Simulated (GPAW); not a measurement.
# RbBr: equation of state with r2SCAN

The system is RbBr.

```
Rb Br
1.0
     0.00000    3.42700    3.42700
     3.42700    0.00000    3.42700
     3.42700    3.42700    0.00000
Rb Br
1 1
Direct
  0.00000 0.00000 0.00000
  0.50000 0.50000 0.50000
```

```
Program             : GPAW 26.7.0
Task                : equation of state
Functional          : r2SCAN
Potentials or basis : GPAW PAW data sets (gpaw-data 1.2.1)
Cutoff              : 600 eV
Basis               : pw
k mesh              : 7 × 7 × 7
Occupations         : fermi-dirac, width 0.05 eV
Spin                : no spin polarisation
```

- Equilibrium volume: 41.56 Å³/atom (rough: see the caveat)
- Bulk modulus: 14.1 GPa (rough)

Energy against volume, from the lowest point:
| volume (Å³/atom) | energy (meV/atom) |
| --- | --- |
| 37.833 | 17.60 |
| 38.638 | 10.35 |
| 39.443 | 5.16 |
| 40.248 | 1.85 |
| 41.053 | 0.19 |
| 41.858 | 0.00 |
| 42.663 | 1.12 |

Run time: 8.2 min on 1 thread of Arm Neoverse V2, with other jobs on the host, peak memory 0.72 GiB.

Caveat: the PAW data sets were made with another functional, which shifts forces and pressure a little.
